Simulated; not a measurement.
# Perturbing SiO2

Base: an entry of the Crystallography Open Database (COD) whose atoms were relaxed with PBE, the cell held.

```
CELL_PARAMETERS angstrom
7.16000 0.00000 0.00000
0.00000 7.16000 0.00000
0.00000 0.00000 7.16000
ATOMIC_POSITIONS crystal
Si 0.28071 0.28071 0.28071
Si 0.21929 0.71929 0.78071
Si 0.78071 0.21929 0.71929
Si 0.71929 0.78071 0.21929
Si 0.02058 0.02058 0.02058
Si 0.47942 0.97942 0.52058
Si 0.52058 0.47942 0.97942
Si 0.97942 0.52058 0.47942
O 0.15054 0.15054 0.15054
O 0.34946 0.84946 0.65054
O 0.65054 0.34946 0.84946
O 0.84946 0.65054 0.34946
O 0.63982 0.66158 0.04343
O 0.86018 0.33842 0.54343
O 0.13982 0.83842 0.95657
O 0.36018 0.16158 0.45657
O 0.04343 0.63982 0.66158
O 0.54343 0.86018 0.33842
O 0.95657 0.13982 0.83842
O 0.45657 0.36018 0.16158
O 0.66158 0.04343 0.63982
O 0.33842 0.54343 0.86018
O 0.83842 0.95657 0.13982
O 0.16158 0.45657 0.36018
```

Atoms are numbered from 1 in the order listed; like atoms form one site, named after its first atom.

The numbers come from a DFT calculation (PBE, plane waves and PAW, scalar-relativistic, 420 eV cutoff, Γ-centred 4×4×4 k-points, Fermi–Dirac smearing 0.02 eV).

Gradients in 10²¹ V/m²:

```tsv
site	atoms	V_zz base	η base	V_zz variant	η variant
Si1	1, 2, 3, 4	0.40	0.00	0.30	0.22
Si5	5, 6, 7, 8	-0.15	0.00	0.30	0.22
O9	9, 10, 11, 12	10.60	0.00	9.72	0.18
O13	13, 14, 15, 16	9.68	0.18	9.74	0.18
O17	17, 18, 19, 20, 21, …	9.68	0.18	9.73	0.18
```

**Question.** Which change was made?
A. volume scaled by 0.98, ions relaxed
B. volume scaled by 1.06, ions relaxed
C. z compressed by 3 %, ions relaxed
D. z stretched by 3 %, ions relaxed

**Answer.** C. It leaves 6 symmetry-distinct sites where the base has 4; another option leaves as many, so the size and sign of the changes have to decide. The largest change of V_zz along a kept axis is on O9, from 10.60 to 9.72. In per cent, |V_zz| changes by -8 to +1 on O (all sites that start above 0.5). Where |V_zz| stays above 0.1 and the axes keep their order, η moves most on Si1, from 0.00 to 0.22. On O17 V_xx and V_yy change places (or their axes turn by over 50°), so the two values of η hide a larger change. On Si5 the largest principal value lies along another axis in the second run, so the two V_zz can't be compared directly.

The database positions were far from equilibrium, so the relaxed structure may not be the compound's real one.

Timing: 5 timed runs behind this (inputs of 24 atoms) took 24 to 94 s of wall time each (median 33 s), on 4 threads of Intel Xeon 6975P-C (Granite Rapids). Launch command: `dft run input.yaml --threads 4 --pin off --max-ram 8192MiB --backend cpu --events-out ev --progress --plain --runs-dir out`. The hosts were shared, and the program was a development build.
